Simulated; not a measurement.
## Collinear states of CrClO

Level of theory: DFT PBE+U, scalar-relativistic, plane waves, PAW.

```yaml
crystal:
  lattice:
    - [3.19008, 0.00000, 0.00000]
    - [0.00000, 3.86656, 0.00000]
    - [0.00000, 0.00000, 7.95246]
  atoms:
    - { symbol: Cr, position: [0.00000, 0.00000, 0.10604] }
    - { symbol: Cr, position: [0.50000, 0.50000, 0.89396] }
    - { symbol: Cl, position: [0.00000, 0.50000, 0.68142] }
    - { symbol: Cl, position: [0.50000, 0.00000, 0.31858] }
    - { symbol: O, position: [0.50000, 0.00000, 0.94782] }
    - { symbol: O, position: [0.00000, 0.50000, 0.05218] }
```

| Quantity | Value |
| --- | --- |
| plane-wave cutoff | 420 eV |
| Γ-centred k-mesh | 8×8×4 |
| occupation rule | Gaussian smearing, 0.05 eV |
| U_eff on Löwdin-orthogonalised atomic d orbitals | Cr 7 eV |
| list of starting moments (μB, in atom order) | 3 3 0 0 0 0 |
| check for lower electronic states after the SCF | on |

All runs keep this geometry, which isn't relaxed for the lowest state (largest force there 0.561 eV/Å, pressure 7.3 GPa) and needn't be a stable compound; relaxing each order can shift differences of a few meV. Signs run over the atoms with starting moments. Site moments are spin moments in atom-centred spheres that scale with the neighbour distance. The states are those that the runs reached from these starts; a lower one can exist.

Task: Order the starts by the energy of the state that they reach, lowest first.
A. antiferromagnetic in the cell, signs +-
B. ferromagnetic

Result: B (0.00 meV/atom), A (7.91 meV/atom).

```csv
start,ends,energy above lowest (meV/atom),site moments (μB),gap on mesh (eV),P (GPa)
ferromagnetic,ferromagnetic,0.00,"Cr +2.58 (×2), Cl -0.07 (×2), O -0.12 (×2)",2.16,7.3
"antiferromagnetic in the cell, signs +-",antiferromagnetic,7.91,"Cr +2.55, Cr -2.55, Cl +0.06, Cl -0.06",2.75,7.2
```

Cost: 2 runs of about 6.3 core-minutes in all, on Arm Neoverse N1 (shared hosts).